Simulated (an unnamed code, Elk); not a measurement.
**Ag: levels with and without spin–orbit coupling**

```
Ag
1.0
     2.88620    0.00000    0.00000
    -1.44310    2.49952    0.00000
     0.00000    0.00000   10.00000
Ag
4
Direct
  0.33333 0.66667 0.25000
  0.66667 0.33333 0.75000
  0.00000 0.00000 0.00000
  0.00000 0.00000 0.50000
```

Atoms are numbered in the order listed.

The geometry is COD entry 1509194, unchecked; take it as a test cell.

All numbers are computed: DFT, PBE, all-electron APW+lo, Dirac cores, scalar-relativistic bands (Elk 11.2.3 with local patches); DFT, PBE, all-electron APW+lo, Dirac cores, scalar-relativistic bands with second-variational spin-orbit coupling (Elk 11.2.3 with local patches).

Numerical set-up: a Γ-centred 13×13×4 k mesh, Fermi–Dirac smearing of 0.0544 eV, R·Kmax = 8 on the mean sphere radius, lmax = 10, no spin polarisation; the unnamed code's LAPW agrees with Elk's plain run of this crystal in finding no gap (where the two part, Elk's levels and gaps are left out).

Levels between -8 and 5 eV, each run counted from its own valence-band top where it has a gap, else its Fermi level. Scalar levels are listed once for both spins; with the coupling every spinor state is counted. Levels near the edges of the range can cross them.

(1) At Γ (0.000, 0.000, 0.000) the scalar-relativistic levels are -7.47, -6.30 (×2), -6.20, -4.89, -4.66 (×2), -4.62 (×2), -4.52 (×3), -4.51, -4.48 (×2), -3.79 (×2), -3.51 (×2), -3.39 (×2), -3.08 (×2), -0.74, 2.47. What are they with spin–orbit coupling?

(2) At K (0.333, 0.333, 0.000) the scalar-relativistic levels are -5.37 (×2), -5.33, -5.25 (×2), -5.09, -4.88 (×2), -4.65, -4.55 (×2), -4.54, -4.06 (×2), -3.67 (×2), -3.32, -3.21 (×2), -3.09, 3.30, 3.32 (×2), 4.14, 4.71 (×2). What are they with spin–orbit coupling?

Results:

(1) -7.48 (×2), -6.32 (×4), -6.23 (×2), -4.99 (×2), -4.91 (×2), -4.87 (×2), -4.80 (×2), -4.76 (×2), -4.61 (×2), -4.59 (×2), -4.45 (×4), -4.31 (×2), -4.28 (×2), -3.82 (×2), -3.66 (×2), -3.58 (×2), -3.44 (×2), -3.36 (×2), -3.28 (×2), -3.20 (×2), -2.95 (×2), -0.74 (×2), 2.47 (×2).

(2) -5.43 (×2), -5.42 (×2), -5.39 (×2), -5.34 (×2), -5.29 (×2), -5.17 (×2), -4.99 (×2), -4.97 (×2), -4.64 (×2), -4.62 (×2), -4.53 (×2), -4.43 (×2), -4.10 (×2), -3.97 (×2), -3.69 (×2), -3.62 (×2), -3.29 (×2), -3.19 (×2), -3.17 (×2), -3.08 (×2), 3.29 (×2), 3.30 (×2), 3.33 (×2), 4.13 (×2), 4.65 (×2), 4.76 (×2).

Wall time of the runs with 4 atoms in the input: unnamed code, 1.9 min on one thread (processor not recorded). Some hosts were shared, so the times are rough. The unnamed code was a development build.
